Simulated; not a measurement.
# WN2: a vibration from a frozen displacement

Computed with an electronic-structure code, DFT PBEsol, scalar-relativistic, plane waves, PAW. Cutoff 420 eV, Γ-centred 12×12×12 k-points, Gaussian smearing of 0.03 eV. Spin–orbit coupling is left out, which matters for the heavy elements here. No spin polarisation. Energies are free energies at this smearing, counted from the undisturbed cell; pressure is positive in compression.

The undisturbed cell (relaxed at this level; it needn't be the usual structure):

```
W N
1.0
     1.49577    0.86358    5.18221
    -1.49577    0.86358    5.18221
     0.00000   -1.72716    5.18221
W N
1 2
Direct
  0.00000 0.00000 0.00000
  0.26661 0.26661 0.26661
  0.73339 0.73339 0.73339
```

The cell holds layers and no dispersion correction was added, so their binding is poorly described.

Every N atom is moved by x along the Cartesian unit vector (0.707, 0.707, 0.000); the cell and all other atoms stay fixed. The cell's volume is 40.16 Å³; the moved atoms weigh 28.014 u together and the others 183.840 u.

```
  x (Å)  ΔE (meV/cell) total force on the moved atoms along the move (eV/Å) pressure (GPa)
-0.1000         -21.17                                               -0.2873          1.5477
-0.0500          -7.83                                               -0.2379          0.3917
 0.0000           0.00                                                0.0000         -0.0061
 0.0750         -14.19                                                0.2687          0.8754
```

Q: What frequency belongs to this motion?

A: The force constant is k = −dF/dx = -4.288 eV/Å², from the parabola through x = -0.0500, 0 and 0.0750. In every cell the moved atoms swing against the rest, so the mass is μ = m₁m₂/(m₁ + m₂) = 24.310 u, and ν̃ = 521.5 cm⁻¹ × √(|k|/μ) = 219i cm⁻¹. Steps this long are already anharmonic: the energies of the same points give k = -5.531 eV/Å², so the harmonic k is uncertain by that gap or more. The pattern needn't be a normal mode: ν̃² is then a weighted mean of the squared nonzero frequencies at the zone centre of this cell, taken without macroscopic field, so it lies between the lowest and the highest of them, and at least one of them is imaginary.

Q: Where does the displacement stop?

A: Not within the scan: the energy still falls at its end, so along this line the minimum lies further out.

Cost: 4 runs of about 3.6 core-minutes in all, on Arm Neoverse V1 (shared hosts).